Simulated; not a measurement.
# Structure relaxation of In3Ru

Level of theory: DFT PBE, scalar-relativistic, plane waves, PAW. Cutoff 420 eV, Γ-centred k mesh, Gaussian smearing, no spin polarisation in the final step.

The start is a database structure of In3Ru, space group P4_2/mnm (No. 136).

```xyz
16
Lattice="7.0286 0.0000 0.0000 0.0000 7.0286 0.0000 0.0000 0.0000 7.3136" Properties=species:S:1:pos:R:3 pbc="T T T"
In    1.0914    1.0914    1.9271
In    4.6057    2.4229    5.5839
In    1.0914    1.0914    5.3865
In    5.9372    5.9372    5.3865
In    4.6057    2.4229    1.7297
In    3.5143    0.0000    0.0000
In    0.0000    3.5143    0.0000
In    2.4229    4.6057    5.5839
In    2.4229    4.6057    1.7297
In    5.9372    5.9372    1.9271
In    3.5143    0.0000    3.6568
In    0.0000    3.5143    3.6568
Ru    4.6100    4.6100    0.0000
Ru    1.0957    5.9329    3.6568
Ru    5.9329    1.0957    3.6568
Ru    2.4186    2.4186    0.0000
```

Steps on the 6×6×6 mesh (16 atoms). 5 of 6 steps are shown, and the free energy counts from the last. Trial steps that were taken back and renewals of the plane-wave basis can be among the rows.

```tsv
step	ΔF (meV/atom)	V (Å³/atom)	P (GPa)	largest force component (eV/Å)
1	4.0	22.58	2.24	0.077
2	7.4	23.87	-2.60	0.125
3	0.4	23.19	-0.20	0.034
5	0.2	23.12	0.00	0.002
6	0.0	23.12	-0.01	0.002
```

A final relaxation ran on a 6×6×6 mesh. The relaxed crystal, P4_2/mnm (No. 136):

```
In Ru
1.0
     7.08856    0.00000    0.00000
     0.00000    7.08856    0.00000
     0.00000    0.00000    7.36333
In Ru
12 4
Direct
  0.15598 0.15598 0.26306
  0.65598 0.34402 0.76306
  0.15598 0.15598 0.73694
  0.84402 0.84402 0.73694
  0.65598 0.34402 0.23694
  0.50000 0.00000 0.00000
  0.00000 0.50000 0.00000
  0.34402 0.65598 0.76306
  0.34402 0.65598 0.23694
  0.84402 0.84402 0.26306
  0.50000 0.00000 0.50000
  0.00000 0.50000 0.50000
  0.65494 0.65494 0.00000
  0.15494 0.84506 0.50000
  0.84506 0.15494 0.50000
  0.34506 0.34506 0.00000
```

- Volume per atom: 23.12 Å³
- Density: 8.00 g/cm³
- Energy over the elements: -0.141 eV/atom
- Gap on the 6×6×6 mesh: 0.30 eV

Formation energies are uncorrected and refer to the elements' standard structures at the same level.

The final run used a 6×6×6 mesh on its 16-atom cell and 0.02 eV smearing.

Symmetry constrained the relaxation, so the result can be a saddle point.

Cost: 2 runs of about 15 core-minutes in all, on Arm Neoverse V2 (shared hosts).